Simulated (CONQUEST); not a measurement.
Crystal: TaS2.

```
Ta S
1.0
     3.33852    0.00000    0.00000
     0.00000    5.78249    0.00000
     0.00000    0.00000   12.55107
Ta S
4 8
Direct
  0.00000 0.00000 0.25000
  0.50000 0.50000 0.25000
  0.00000 0.00000 0.75000
  0.50000 0.50000 0.75000
  0.00000 0.66667 0.62653
  0.50000 0.16667 0.62653
  0.00000 0.33333 0.12653
  0.50000 0.83333 0.12653
  0.00000 0.33333 0.37347
  0.50000 0.83333 0.37347
  0.00000 0.66667 0.87347
  0.50000 0.16667 0.87347
```

The cell is a database's computed one.

Base run:

| Quantity | Value |
| --- | --- |
| Program | CONQUEST 1.3 |
| Functional | PBE |
| Potentials or basis | PseudoDojo NC PBE, SZP, grid cutoff 120 Ha |
| k mesh | 7 × 4 × 2 |
| Occupations | fermi-dirac, width 0.05 eV |
| Spin | no spin polarisation |

Its results: band gap on the k mesh none (metal or under the smearing width); pressure 3.5 GPa; largest force 0.776 eV/Å.

Question: After a change of settings the same cell gave: band gap on the k mesh none (metal or under the smearing width); pressure 2.5 GPa; largest force 0.505 eV/Å. Which change was it?
A. potentials or basis from PseudoDojo NC PBE, SZP, grid cutoff 120 Ha to PseudoDojo NC PBE, SZ, grid cutoff 120 Ha
B. potentials or basis from PseudoDojo NC PBE, SZP, grid cutoff 120 Ha to PseudoDojo NC PBE, DZP, grid cutoff 120 Ha
C. k mesh from 7 × 4 × 2 to 5 × 3 × 2
D. potentials or basis from PseudoDojo NC PBE, SZP, grid cutoff 120 Ha to PseudoDojo NC PBE, DZ, grid cutoff 120 Ha

Answer: B.

Caveats: this functional lacks dispersion, which binds the layers, so the pressure and a relaxed spacing across them are unreliable; the basis of atomic orbitals isn't converged, which shifts pressures, moduli and gaps; the atomic basis is small (some runs).

Timing: 8 timed runs behind this (PBE single point) took 39 s to 2.4 min of wall time each (median 85 s), on one thread of AMD EPYC 7R43 (Zen 3) or Intel Xeon 6975P-C (Granite Rapids). Launch command: `Conquest`. The hosts were shared, so the times are rough.
